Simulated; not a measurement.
A calculation with the program of SiRu (ASE script, structure from a CIF):

Contents of run.py:

```python
import json

import ase.io
import numpy as np
from ase.calculators.calculator import CalculationFailed, Calculator
from ase.stress import full_3x3_to_voigt_6_stress
from ase.units import GPa

import dft as az

class DftCalculator(Calculator):
    implemented_properties = ["energy", "free_energy", "forces", "stress", "magmom"]

    def calculate(self, atoms, properties, system_changes):
        super().calculate(atoms, properties, system_changes)
        structure = atoms.copy()
        structure.set_constraint()
        structure.set_momenta(None)
        structure.set_masses(None)
        outcome = (
            az.Crystal.from_ase(structure)
            .calculation()
            .basis(xc_grid=2)
            .kpoints(9, 9, 9)
            .functional("pbe")
            .pseudopotentials(kind="paw_fr")
            .spin("noncollinear", soc=True)
            .scf(tolerance=2e-10)
            .occupations(method="fermi_dirac", width=0.05)
            .forces()
            .stress()
            .run(threads=2)
        )
        if not outcome.report["converged"]:
            raise CalculationFailed("SCF not converged")
        report = outcome.report
        self.results = {
            "free_energy": report["lagrangian_ev"],
            "energy": report["lagrangian_ev"],
            "forces": np.array(report["forces_ev_ang"]),
            "stress": -GPa * full_3x3_to_voigt_6_stress(report["stress_gpa"]),
            "magmom": report["magnetization_mub"],
        }

np.set_printoptions(precision=5, suppress=True, linewidth=110)
atoms = ase.io.read("SiRu.cif")
atoms.info.pop("occupancy", None)
atoms.calc = DftCalculator()
print(f"free energy {atoms.get_potential_energy():.6f} eV")
print("forces (eV/A)", atoms.get_forces(), sep="\n")
print("stress (GPa, Voigt, tension positive)", atoms.get_stress() / GPa, sep="\n")
print(f"moment {atoms.get_magnetic_moment():.4f} muB")
```

Contents of SiRu.cif:

```cif
data_SiRu
_cell_length_a 2.91612407
_cell_length_b 2.91612407
_cell_length_c 2.91612407
_cell_angle_alpha 90.00000000
_cell_angle_beta 90.00000000
_cell_angle_gamma 90.00000000
_space_group_name_H-M_alt 'Pm-3m'
_space_group_name_Hall '-P 4 2 3'
_space_group_IT_number 221
loop_
_space_group_symop_operation_xyz
'x,y,z'
'-x,-y,-z'
'-y,x,z'
'y,-x,-z'
'-x,-y,z'
'x,y,-z'
'y,-x,z'
'-y,x,-z'
'x,-y,-z'
'-x,y,z'
'-y,-x,-z'
'y,x,z'
'-x,y,-z'
'x,-y,z'
'y,x,-z'
'-y,-x,z'
'z,x,y'
'-z,-x,-y'
'z,-y,x'
'-z,y,-x'
'z,-x,-y'
'-z,x,y'
'z,y,-x'
'-z,-y,x'
'-z,x,-y'
'z,-x,y'
'-z,-y,-x'
'z,y,x'
'-z,-x,y'
'z,x,-y'
'-z,y,x'
'z,-y,-x'
'y,z,x'
'-y,-z,-x'
'x,z,-y'
'-x,-z,y'
'-y,z,-x'
'y,-z,x'
'-x,z,y'
'x,-z,-y'
'-y,-z,x'
'y,z,-x'
'-x,-z,-y'
'x,z,y'
'y,-z,-x'
'-y,z,x'
'x,-z,y'
'-x,z,-y'
loop_
_atom_site_label
_atom_site_type_symbol
_atom_site_symmetry_multiplicity
_atom_site_Wyckoff_symbol
_atom_site_fract_x
_atom_site_fract_y
_atom_site_fract_z
_atom_site_occupancy
Ru1 Ru 1 a 0.0000000000 0.0000000000 0.0000000000 1
Si1 Si 1 b 0.5000000000 0.5000000000 0.5000000000 1
```

Potentials or basis: built-in PAW.

Launch:

```sh
$ python run.py
```

The cell comes from a database or a generator and needn't be the stable form of this composition.

Question: Write the same calculation in another form: native input, structure typed inline.

Answer: As run:

File input.yaml:

```yaml
crystal:
  lattice:
    - [2.91612407, 0.0, 0.0]
    - [0.0, 2.91612407, 0.0]
    - [0.0, 0.0, 2.91612407]
  atoms:
    - { symbol: Ru, position: [0.0, 0.0, 0.0] }
    - { symbol: Si, position: [0.5, 0.5, 0.5] }
hamiltonian:
  xc: pbe
  pseudopotentials: { kind: paw_fr }
magnetization:
  noncollinear: true
  spin_orbit: true
kpoints:
  mp_grid: { grid: [9, 9, 9] }
scf:
  occupations: { method: fermi_dirac, width: 0.05 }
output:
  forces: true
  stress: true
  eigenvalues: true
```

Potentials or basis: built-in PAW.

The run is started by

```bash
$ dft run input.yaml --threads 2 --pin off --max-ram 5120MiB --backend cpu --events-out ev --progress --plain --runs-dir out
```

Both were run:

|  | ASE script, structure from a CIF | native input, structure typed inline |
| --- | --- | --- |
| Pressure | 5.8 GPa | 5.8 GPa |

Keys that steer only the numerical path or the files written may differ.

Cost: of two timed runs behind this (PBE single point with spin-orbit coupling; inputs of 2 atoms), the shorter took 1.9 s of wall time and the longer 2.8 s, on 2 threads of Arm Neoverse V1. The hosts were shared, so the times are rough. The program was a development build.
